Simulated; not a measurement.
# What spin–orbit coupling does to the bands of YHg

```
Y Hg
1.0
     3.68200    0.00000    0.00000
     0.00000    3.68200    0.00000
     0.00000    0.00000    3.68200
Y Hg
1 1
Direct
  0.50000 0.50000 0.50000
  0.00000 0.00000 0.00000
```

Atom numbers follow the list: Y1, Hg2.

The cell is COD entry 1523310, as deposited and not checked against the literature; nothing was relaxed.

Spin polarisation is left out, and whether a magnetic state lies lower isn't shown here.

Methods: DFT, PBE, all-electron LAPW, scalar-relativistic; DFT, PBE, all-electron LAPW, Dirac equation with spin-orbit coupling.

Sampling and basis: a Γ-centred 11×11×11 k mesh, Fermi–Dirac smearing of 0.08 eV, basis error target 0.25 meV/atom, no spin polarisation.

Levels between -8 and 4 eV, each run counted from its own valence-band top where it has a gap, else its Fermi level. Scalar levels are listed once for both spins; with the coupling every spinor state is counted. Levels near the edges of the range can cross them.

(1) At Γ (0.000, 0.000, 0.000) the scalar-relativistic levels are -7.97, -7.79 (×2), -7.20 (×3), 0.26 (×2), 3.82 (×3). What are they with spin–orbit coupling?

(2) At R (0.500, 0.500, 0.500) the scalar-relativistic levels are -7.53 (×3), -6.79 (×2), -1.99 (×3), -1.89. What are they with spin–orbit coupling?

Results:

(1) -7.93 (×2), -6.79 (×4), -6.42 (×2), 0.30 (×4), 3.39 (×2), 3.78 (×4), 3.91 (×2).

(2) -6.82 (×2), -6.23 (×4), -2.44 (×2), -1.84 (×2), -1.78 (×4).

Of two timed runs behind this (inputs of 2 atoms), the shorter needed 38 s of wall time and the longer 5.4 min, on one thread of Arm Neoverse V1 (where recorded). Launch command: `dft run input.yaml --threads 1 --pin off --max-ram 2048MiB --backend cpu --events-out ev --progress --plain --runs-dir out`. Some hosts were shared, so the times are rough. The program was a development build.
